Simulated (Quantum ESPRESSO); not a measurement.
CdSe:

```
Cd Se
1.0
     0.00000    3.07027    3.07027
     3.07027    0.00000    3.07027
     3.07027    3.07027    0.00000
Cd Se
1 1
Direct
  0.00000 0.00000 0.00000
  0.25000 0.25000 0.25000
```

Measurements of this composition are mostly on another form, of space group No. 186.

Base run:

| Property | Result |
| --- | --- |
| Program | Quantum ESPRESSO 7.5 |
| Functional | PBE |
| Potentials or basis | PseudoDojo 0.4.1 SR PBE standard |
| Cutoff | 1388 eV |
| Density cutoff | 5551 eV |
| k mesh | 8 × 8 × 8 |
| Occupations | fermi-dirac, width 0.05 eV |
| Spin | no spin polarisation |

Its results: band gap on the k mesh 0.55 eV, direct.

Q: The run is repeated on the same cell with these changes: functional from PBE to PBEsol; potentials or basis from PseudoDojo 0.4.1 SR PBE standard to PseudoDojo 0.4.1 SR PBEsol standard. What comes out?

A: Band gap on the k mesh 0.43 eV, direct.

Not every run made on this cell is shown here.

Wall time of the runs with 2 atoms in the input: PBEsol band structure, 5.1 min; PBE band structure, 5.7 min. They ran on one thread of Intel Xeon at 2.7 GHz. This isn't a like-for-like benchmark. The hosts were shared, so the times are rough.
